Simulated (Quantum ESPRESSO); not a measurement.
# BAs (F-43m) in Quantum ESPRESSO: further runs

The runs below take BAs through equation of state, with PW86PBE+D4, AM05+D4, SCAN+D4.

Program: Quantum ESPRESSO 7.5. These are calculated values, not measurements. Logs are shortened: lines on timing, memory, paths and dates and some standing lists are left out, and cuts for length are marked.

**Experimental background.**

From “Basic Physical Properties of Cubic Boron Arsenide”, 2019, arxiv:1911.11281, for a bulk crystal of BAs: bulk modulus 148 GPa.

The runs below are set against these values where they give the same quantity.

## Step 1: Starting point

Symmetry: F-43m, No. 216, cubic system. The conventional cell has a = 4.777 Å, b = 4.777 Å, c = 4.777 Å, α = 90.00°, β = 90.00°, γ = 90.00°. Around As (site symmetry -43m) lie 4 B at 2.07 Å. B (site symmetry -43m) is surrounded by 4 As at 2.07 Å.

## Step 2: Equation of state, PW86PBE+D4

run.py reads:

```python
import numpy as np
from ase.calculators.espresso import Espresso, EspressoProfile
from ase.io import read

atoms = read('BAs.cif')

input_data = {
    'control': {'calculation': 'scf', 'prefix': 'pwscf', 'outdir': './tmp', 'tprnfor': True, 'tstress': True, 'disk_io': 'nowf'},
    'system': {'ecutwfc': 84.0, 'nbnd': 15, 'input_dft': 'pw86pbe', 'occupations': 'smearing', 'smearing': 'fd', 'degauss': 0.00367493},
    'electrons': {'conv_thr': 4e-10, 'electron_maxstep': 120, 'mixing_beta': 0.5},
}
pseudopotentials = {'As': 'As.upf', 'B': 'B.upf'}
profile = EspressoProfile(command='pw.x', pseudo_dir='pseudo')
dft = Espresso(profile=profile, input_data=input_data, pseudopotentials=pseudopotentials, kpts=(10, 10, 10), koffset=(0, 0, 0))
from ase.calculators.mixing import SumCalculator
from dftd4.ase import DFTD4
d4 = DFTD4(method='pw86pbe')
atoms.calc = SumCalculator([dft, d4])

from ase.eos import EquationOfState
from ase.units import GPa
cell, v, e = atoms.cell.copy(), [], []
for x in [0.94, 0.96, 0.98, 1.0, 1.02, 1.04, 1.06]:
    atoms.set_cell(cell * x ** (1 / 3), scale_atoms=True)
    v.append(atoms.get_volume() / len(atoms))
    e.append(atoms.get_potential_energy() / len(atoms))
    print(f'V {v[-1]:.6f} A^3/atom  E {e[-1]:.8f} eV/atom')
v0, e0, b0 = EquationOfState(v, e, eos='birchmurnaghan').fit()
print(f'V0 {v0:.5f} A^3/atom  E0 {e0:.6f} eV/atom  B0 {b0 / GPa:.2f} GPa')
```

BAs.cif reads:

```cif
data_BAs
_cell_length_a 3.37784909
_cell_length_b 3.37784909
_cell_length_c 3.37784909
_cell_angle_alpha 60.00000000
_cell_angle_beta 60.00000000
_cell_angle_gamma 60.00000000
_space_group_name_H-M_alt 'P1'
_space_group_name_Hall 'P 1'
_space_group_IT_number 1
loop_
_space_group_symop_operation_xyz
'x,y,z'
loop_
_atom_site_label
_atom_site_type_symbol
_atom_site_symmetry_multiplicity
_atom_site_Wyckoff_symbol
_atom_site_fract_x
_atom_site_fract_y
_atom_site_fract_z
_atom_site_occupancy
As1 As 1 a 0.7500000000 0.7500000000 0.7500000000 1
B1 B 1 a 0.0000000000 0.0000000000 0.0000000000 1
```

Potentials or basis: PseudoDojo 0.4.1 SR PBE standard.

Launch:

```sh
OMP_NUM_THREADS=1 python run.py
```

The log of the run:

```text
V 12.808657 A^3/atom  E -1484.24364100 eV/atom
V 13.081181 A^3/atom  E -1484.25871109 eV/atom
V 13.353706 A^3/atom  E -1484.26807635 eV/atom
V 13.626231 A^3/atom  E -1484.27229509 eV/atom
V 13.898755 A^3/atom  E -1484.27187189 eV/atom
V 14.171280 A^3/atom  E -1484.26727112 eV/atom
V 14.443804 A^3/atom  E -1484.25891808 eV/atom
V0 13.73545 A^3/atom  E0 -1484.272652 eV/atom  B0 131.58 GPa
```

espresso.pwi:

```text
&CONTROL
   calculation      = 'scf'
   tstress          = .true.
   tprnfor          = .true.
   outdir           = './tmp'
   prefix           = 'pwscf'
   disk_io          = 'nowf'
   pseudo_dir       = 'pseudo'
/
&SYSTEM
   nbnd             = 15
   ecutwfc          = 84.0
   occupations      = 'smearing'
   degauss          = 0.00367493
   smearing         = 'fd'
   input_dft        = 'pw86pbe'
   ntyp             = 2
   nat              = 2
   ibrav            = 0
/
&ELECTRONS
   electron_maxstep = 120
   conv_thr         = 4e-10
   mixing_beta      = 0.5
/
&IONS
/
&CELL
/
&FCP
/
&RISM
/
ATOMIC_SPECIES
As 74.921595 As.upf
B 10.81 B.upf

K_POINTS automatic
10 10 10  0 0 0

CELL_PARAMETERS angstrom
3.44409824437122 0.00000000000000 0.00000000000000
1.72204912218561 2.98267657275486 0.00000000000000
1.72204912218561 0.99422552425162 2.81209444090828

ATOMIC_POSITIONS angstrom
As 5.1661473666 2.9826765728 2.1090708307  
B 0.0000000000 0.0000000000 0.0000000000
```

espresso.pwo:

```text
This program is part of the open-source Quantum ESPRESSO suite
     for quantum simulation of materials; please cite
         "P. Giannozzi et al., J. Phys.:Condens. Matter 21 395502 (2009);
         "P. Giannozzi et al., J. Phys.:Condens. Matter 29 465901 (2017);
         "P. Giannozzi et al., J. Chem. Phys. 152 154105 (2020);
     in publications or presentations arising from this work. More details at

Warning: card &CELL ignored
Warning: card &FCP ignored
Warning: card &RISM ignored

     IMPORTANT: XC functional enforced from input :
     Exchange-correlation= PW86PBE
                           (   1   4  21   4   0   0   0)
     Any further DFT definition will be discarded
     Please, verify this is what you really want

     Message from routine setup:
     using ibrav=0 with symmetry is DISCOURAGED, use correct ibrav instead

     G-vector sticks info
     --------------------
     sticks:   dense  smooth     PW     G-vecs:    dense   smooth      PW
     Sum         967     967    301                20179    20179    3383

     Using Slab Decomposition

     bravais-lattice index     =            0
     lattice parameter (alat)  =       6.5084  a.u.
     unit-cell volume          =     194.9432 (a.u.)^3
     number of atoms/cell      =            2
     number of atomic types    =            2
     number of electrons       =        18.00
     number of Kohn-Sham states=           15
     kinetic-energy cutoff     =      84.0000  Ry
     charge density cutoff     =     336.0000  Ry
     scf convergence threshold =      4.0E-10
     mixing beta               =       0.5000
     number of iterations used =            8  plain     mixing
     Exchange-correlation= PW86PBE
                           (   1   4  21   4   0   0   0)

     celldm(1)=   6.508402  celldm(2)=   0.000000  celldm(3)=   0.000000
     celldm(4)=   0.000000  celldm(5)=   0.000000  celldm(6)=   0.000000

     crystal axes: (cart. coord. in units of alat)
               a(1) = (   1.000000   0.000000   0.000000 )
               a(2) = (   0.500000   0.866025   0.000000 )
               a(3) = (   0.500000   0.288675   0.816497 )

     reciprocal axes: (cart. coord. in units 2 pi/alat)
               b(1) = (  1.000000 -0.577350 -0.408248 )
               b(2) = (  0.000000  1.154701 -0.408248 )
               b(3) = (  0.000000  0.000000  1.224745 )

     PseudoPot. # 1 for As read from file:
     As.upf
     Pseudo is Norm-conserving + core correction, Zval = 15.0
     Generated using ONCVPSP code by D. R. Hamann
     Using radial grid of 1358 points,  6 beta functions with:
                l(1) =   0
                l(2) =   0
                l(3) =   1
                l(4) =   1
                l(5) =   2
                l(6) =   2

     PseudoPot. # 2 for B  read from file:
     B.upf
     Pseudo is Norm-conserving + core correction, Zval =  3.0
     Generated using ONCVPSP code by D. R. Hamann
     Using radial grid of 1534 points,  4 beta functions with:
                l(1) =   0
                l(2) =   0
                l(3) =   1
                l(4) =   1

     atomic species   valence    mass     pseudopotential
     As               15.00    74.92159     As( 1.00)
     B                 3.00    10.81000     B ( 1.00)

      6 Sym. Ops. (no inversion) found

   Cartesian axes

     site n.     atom                  positions (alat units)
         1        As     tau(   1) = (   1.5000000   0.8660254   0.6123724  )
         2        B      tau(   2) = (   0.0000000   0.0000000   0.0000000  )

     number of k points=   116  Fermi-Dirac smearing, width (Ry)=  0.0037

     Number of k-points >= 100: set verbosity='high' to print them.

     Dense  grid:    20179 G-vectors     FFT dimensions: (  40,  40,  40)

     Initial potential from superposition of free atoms

     starting charge      17.9995, renormalised to      18.0000
     Starting wfcs are   13 randomized atomic wfcs +    2 random wfcs

     Self-consistent Calculation

     iteration #  1     ecut=    84.00 Ry     beta= 0.50
     Davidson diagonalization with overlap
     ethr =  1.00E-02,  avg # of iterations =  5.9

     Threshold (ethr) on eigenvalues was too large:
     Diagonalizing with lowered threshold

     Davidson diagonalization with overlap
     ethr =  7.63E-04,  avg # of iterations =  1.3

     total energy              =    -218.09928920 Ry
     estimated scf accuracy    <       0.13857056 Ry

     iteration #  2     ecut=    84.00 Ry     beta= 0.50
     Davidson diagonalization with overlap
     ethr =  7.70E-04,  avg # of iterations =  2.1
[... 43 lines left out ...]
     total energy              =    -218.12376661 Ry
     estimated scf accuracy    <          2.3E-09 Ry

     iteration #  9     ecut=    84.00 Ry     beta= 0.50
     Davidson diagonalization with overlap
     ethr =  1.28E-11,  avg # of iterations =  2.0

     End of self-consistent calculation

     Number of k-points >= 100: set verbosity='high' to print the bands.

     the Fermi energy is    11.1694 ev

!    total energy              =    -218.12376661 Ry
     estimated scf accuracy    <          1.5E-10 Ry
     smearing contrib. (-TS)   =      -0.00000000 Ry
     internal energy E=F+TS    =    -218.12376661 Ry

     The total energy is F=E-TS. E is the sum of the following terms:
     one-electron contribution =    -106.19233286 Ry
     hartree contribution      =      62.54801520 Ry
     xc contribution           =     -50.07720517 Ry
     ewald contribution        =    -124.40224378 Ry

     convergence has been achieved in   9 iterations

     Forces acting on atoms (cartesian axes, Ry/au):

     atom    1 type  1   force =     0.00000000    0.00000000   -0.00000019
     atom    2 type  2   force =     0.00000000    0.00000000    0.00000019

     Total force =     0.000000     Total SCF correction =     0.000001
     SCF correction compared to forces is large: reduce conv_thr to get better values

     Computing stress (Cartesian axis) and pressure

          total   stress  (Ry/bohr**3)                   (kbar)     P=      -16.04
  -0.00010904  -0.00000000  -0.00000000          -16.04       -0.00       -0.00
  -0.00000000  -0.00010904   0.00000000           -0.00      -16.04        0.00
  -0.00000000   0.00000000  -0.00010904           -0.00        0.00      -16.04

=------------------------------------------------------------------------------=
   JOB DONE.
=------------------------------------------------------------------------------=
```

It took 7.9 min on 1 thread of Arm Neoverse V1, shared host; peak memory 0.11 GiB.

What came out:

```yaml
Equilibrium_volume: 13.74 Å³/atom
Bulk_modulus: 132 GPa
Pressure_derivative_of_the_bulk_modulus: 4.2
```

Energy against volume, from the lowest point:
```tsv
volume (Å³/atom)	energy (meV/atom)
12.809	28.65
13.081	13.58
13.354	4.22
13.626	0.00
13.899	0.42
14.171	5.02
14.444	13.38
```

Caveat: the potentials were made for another functional, which shifts forces and pressure.

[end of part 1 of 2]
